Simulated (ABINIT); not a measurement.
# LuSb (Fm-3m) in ABINIT: single point with RPBE

Aim: the single point of LuSb with RPBE.

Everything below comes from runs of ABINIT 10.8.3 (patched build). Logs are shortened: lines on timing, memory, paths and dates and some standing lists are left out, and cuts for length are marked. The log counts tension as positive stress, the text compression.

### Step 1. Starting point

It takes space group Fm-3m (No. 225, cubic). The conventional cell has a = 6.079 Å, b = 6.079 Å, c = 6.079 Å, α = 90.00°, β = 90.00°, γ = 90.00°. Lu (site symmetry m-3m) has 6 Sb at 3.04 Å as nearest neighbours. Around Sb (site symmetry m-3m) lie 6 Lu at 3.04 Å.

The cell is a database's computed one.

### Step 2. Single point, RPBE

File run.abi:

```
# Pseudopotentials
pp_dirpath "./"
pseudos "Lu.upf, Sb.upf"

# Structure
acell 8.122539706 8.122539706 8.122539706
rprim
     0.0000000000     0.7071067812     0.7071067812
     0.7071067812     0.0000000000     0.7071067812
     0.7071067812     0.7071067812     0.0000000000
ntypat 2
znucl 71 51
natom 2
typat 1 2
xred
     0.0000000000     0.0000000000     0.0000000000
     0.5000000000     0.5000000000     0.5000000000

# Plane-wave basis
ecut 46.0

# k points
kptopt 1
ngkpt 6 6 6
nshiftk 1
shiftk 0.0 0.0 0.0

# Exchange and correlation
ixc 15

# Bands and occupations
nband 24
occopt 3
tsmear 0.05 eV

# SCF cycle
nstep 100
tolvrs 1.0e-10

# Output
iomode 3
prtwf 0
prtden 0
prteig 0
prtebands 0
prtvol 2
```

Potentials or basis: PseudoDojo NC SR PBE v0.4.1 standard.

Started as:

```console
> mpirun --bind-to none -np 4 abinit run.abi > log 2>&1
```

run.abo:

```text
.Version 10.8.3 of ABINIT
 Symmetries : space group Fm -3 m (#225); Bravais cF (face-center cubic)
================================================================================
 Values of the parameters that define the memory need of the present run
     intxc =       0    ionmov =       0      iscf =       7    lmnmax =       8
     lnmax =       8     mgfft =      50  mpssoang =       4    mqgrid =    3001
     natom =       2  nloc_mem =       1    nspden =       1   nspinor =       1
    nsppol =       1      nsym =      48    n1xccc =    2501    ntypat =       2
    occopt =       3   xclevel =       2
       mpw =        5684          nfft =      125000          nkpt =          16
================================================================================
================================================================================

--------------------------------------------------------------------------------
------------- Echo of variables that govern the present computation ------------
--------------------------------------------------------------------------------
 -outvars: echo values of preprocessed input variables --------
            acell      8.1225397060E+00  8.1225397060E+00  8.1225397060E+00 Bohr
              amu      1.74967000E+02  1.21753000E+02
             ecut      4.60000000E+01 Hartree
              ixc          15
         kptrlatt        6    0    0      0    6    0      0    0    6
          kptrlen      4.87352382E+01
            natom           2
            nband          24
            ngfft          50      50      50
             nkpt          16
            nstep         100
             nsym          48
           ntypat           2
           occopt           3
           prtden           0
        prtebands           0
           prteig           0
           prtvol           2
            prtwf           0
            rprim      0.0000000000E+00  7.0710678120E-01  7.0710678120E-01
                       7.0710678120E-01  0.0000000000E+00  7.0710678120E-01
                       7.0710678120E-01  7.0710678120E-01  0.0000000000E+00
          spgroup         225
           tolvrs      1.00000000E-10
           tsmear      1.83746611E-03 Hartree
            typat      1  2
           xangst      0.0000000000E+00  0.0000000000E+00  0.0000000000E+00
                       3.0393308469E+00  3.0393308469E+00  3.0393308469E+00
            xcart      0.0000000000E+00  0.0000000000E+00  0.0000000000E+00
                       5.7435029067E+00  5.7435029067E+00  5.7435029067E+00
             xred      0.0000000000E+00  0.0000000000E+00  0.0000000000E+00
                       5.0000000000E-01  5.0000000000E-01  5.0000000000E-01
            znucl       71.00000   51.00000

[... 213 lines left out ...]
      occupation numbers for kpt#   1
   2.00000    2.00000    2.00000    2.00000    2.00000    2.00000    2.00000    2.00000
   2.00000    2.00000    2.00000    2.00000    2.00000    2.00000    2.00000    2.00000
   2.00000    0.00000    0.00000    0.00000    0.00000    0.00000    0.00000    0.00000
 kpt#   2, nband= 24, wtk=  0.03704, kpt=  0.1667  0.0000  0.0000 (reduced coord)
  -1.77271   -0.72578   -0.72578   -0.72405   -0.72399   -0.72399   -0.69141   -0.69038
  -0.69038   -0.05776    0.11440    0.11472    0.11508    0.11508    0.11570    0.11570
   0.11587    0.26121    0.29637    0.29637    0.37531    0.37531    0.37763    0.44340
      occupation numbers for kpt#   2
   2.00000    2.00000    2.00000    2.00000    2.00000    2.00000    2.00000    2.00000
   2.00000    2.00000    2.00000    2.00000    2.00000    2.00000    2.00000    2.00000
   2.00000    2.00000    1.98934    1.98934    0.00000    0.00000    0.00000    0.00000
 kpt#   3, nband= 24, wtk=  0.03704, kpt=  0.3333  0.0000  0.0000 (reduced coord)
[... 96 lines left out ...]
  -1.77267   -0.72671   -0.72579   -0.72402   -0.72394   -0.72380   -0.69239   -0.69128
  -0.68976   -0.00552    0.11483    0.11488    0.11521    0.11539    0.11593    0.11598
   0.11664    0.17322    0.21784    0.24160    0.38747    0.41020    0.43943    0.47097
      occupation numbers for kpt#  15
   2.00000    2.00000    2.00000    2.00000    2.00000    2.00000    2.00000    2.00000
   2.00000    2.00000    2.00000    2.00000    2.00000    2.00000    2.00000    2.00000
   2.00000    2.00000    2.00000    2.00000    0.00000    0.00000    0.00000    0.00000
 kpt#  16, nband= 24, wtk=  0.05556, kpt= -0.3333  0.5000  0.1667 (reduced coord)
  -1.77266   -0.72621   -0.72524   -0.72405   -0.72389   -0.72376   -0.69242   -0.69189
  -0.69053   -0.00752    0.11485    0.11494    0.11504    0.11523    0.11583    0.11591
   0.11634    0.19801    0.22586    0.22903    0.36732    0.39750    0.44122    0.46484
      occupation numbers for kpt#  16
   2.00000    2.00000    2.00000    2.00000    2.00000    2.00000    2.00000    2.00000
   2.00000    2.00000    2.00000    2.00000    2.00000    2.00000    2.00000    2.00000
   2.00000    2.00000    2.00000    2.00000    0.00000    0.00000    0.00000    0.00000
 Total charge density [el/Bohr^3]
)     Maximum=    3.1370E+00  at reduced coord.    0.0800    0.9200    0.9400
)Next maximum=    3.1370E+00  at reduced coord.    0.0600    0.9200    0.9400
)     Minimum=    3.5620E-04  at reduced coord.    0.5000    0.5000    0.5000
)Next minimum=    4.6432E-03  at reduced coord.    0.0000    0.0000    0.0000
   Integrated=    4.0000E+01

--- !EnergyTerms
iteration_state     : {dtset: 1, }
comment             : Components of total free energy in Hartree
kinetic             :  2.07192964592855E+02
hartree             :  1.11047848446358E+02
xc                  : -6.00476913760649E+01
Ewald energy        : -2.05207192510955E+02
psp_core            :  6.96688202124207E+00
local_psp           : -3.23977004254133E+02
non_local_psp       : -7.36038359547196E+01
internal            : -3.37628029035417E+02
'-kT*entropy'       : -1.40633200010672E-04
total_energy        : -3.37628169668617E+02
total_energy_eV     : -9.18733053237635E+03
band_energy         : -1.19913714909255E+01
...

 Cartesian components of stress tensor (hartree/bohr^3)
  sigma(1 1)= -7.70585940E-05  sigma(3 2)=  0.00000000E+00
  sigma(2 2)= -7.70585940E-05  sigma(3 1)=  0.00000000E+00
  sigma(3 3)= -7.70585940E-05  sigma(2 1)=  0.00000000E+00

-Cartesian components of stress tensor (GPa)         [Pressure=  2.2671E+00 GPa]
- sigma(1 1)= -2.26714211E+00  sigma(3 2)=  0.00000000E+00
- sigma(2 2)= -2.26714211E+00  sigma(3 1)=  0.00000000E+00
- sigma(3 3)= -2.26714211E+00  sigma(2 1)=  0.00000000E+00

== END DATASET(S) ==============================================================
================================================================================

 -outvars: echo values of variables after computation  --------
            acell      8.1225397060E+00  8.1225397060E+00  8.1225397060E+00 Bohr
           etotal     -3.3762816967E+02
            fcart     -0.0000000000E+00 -0.0000000000E+00 -0.0000000000E+00
                      -0.0000000000E+00 -0.0000000000E+00 -0.0000000000E+00
            rprim      0.0000000000E+00  7.0710678120E-01  7.0710678120E-01
                       7.0710678120E-01  0.0000000000E+00  7.0710678120E-01
                       7.0710678120E-01  7.0710678120E-01  0.0000000000E+00
           strten     -7.7058593987E-05 -7.7058593987E-05 -7.7058593987E-05
                       0.0000000000E+00  0.0000000000E+00  0.0000000000E+00
           xangst      0.0000000000E+00  0.0000000000E+00  0.0000000000E+00
                       3.0393308469E+00  3.0393308469E+00  3.0393308469E+00
             xred      0.0000000000E+00  0.0000000000E+00  0.0000000000E+00
                       5.0000000000E-01  5.0000000000E-01  5.0000000000E-01
 Calculation completed.
```

It took 35 s on 4 MPI ranks of Intel Xeon 6975P-C (Granite Rapids), shared host; peak memory 0.36 GiB.

What came out:

```yaml
Free_energy: -9187.3305 eV
Band_gap_on_the_k_mesh: none (metal or under the smearing width)
Valence_electrons_inside_the_program's_atomic_spheres: Lu 21.48; Sb 11.27
```

Caveat: the cutoff is too short for stress, so the log's stress isn't used; the potentials were made for another functional, which shifts forces and pressure. Spin-orbit coupling is left out, which matters for the levels of Lu, Sb.
